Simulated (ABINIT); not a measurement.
The system is PbO (Litharge).

```xyz
4
Lattice="3.9900 0.0000 0.0000 0.0000 3.9900 0.0000 0.0000 0.0000 5.0100" Properties=species:S:1:pos:R:3 pbc="T T T"
Pb    1.9950    0.0000    3.8076
Pb    0.0000    1.9950    1.2024
O     1.9950    1.9950    0.0000
O     0.0000    0.0000    0.0000
```

Base run:

- Program: ABINIT 10.8.3 (patched build)
- Functional: PBE
- Potentials or basis: SG15 NC PBE v1.2
- Cutoff: 1143 eV
- k mesh: 7 × 7 × 6
- Occupations: fermi-dirac, width 0.05 eV
- Spin: no spin polarisation

Its results: band gap on the k mesh 1.40 eV, indirect (least direct gap 2.35 eV); pressure 3.2 GPa; largest force 0.023 eV/Å.

Task: The run is repeated on the same cell with these changes: potentials or basis from SG15 NC PBE v1.2 to SPMS NC PBE v1.0; cutoff from 1143 eV to 1088 eV. What comes out?

Result: Band gap on the k mesh 1.40 eV, indirect (least direct gap 2.34 eV); pressure 2.7 GPa; largest force 0.058 eV/Å.

Caveats: spin-orbit coupling is left out, which as a rule narrows the gap of such compounds by several tenths of an eV; an odd mesh through Γ misses points on the zone boundary, where band edges often lie.

Cost: of two timed runs behind this (PBE single point; inputs of 4 atoms), the shorter took 4.1 min of wall time and the longer 4.9 min, on one thread of Arm Neoverse V1. Launch command: `abinit run.abi > log 2>&1`. The hosts were shared, so the times are rough.
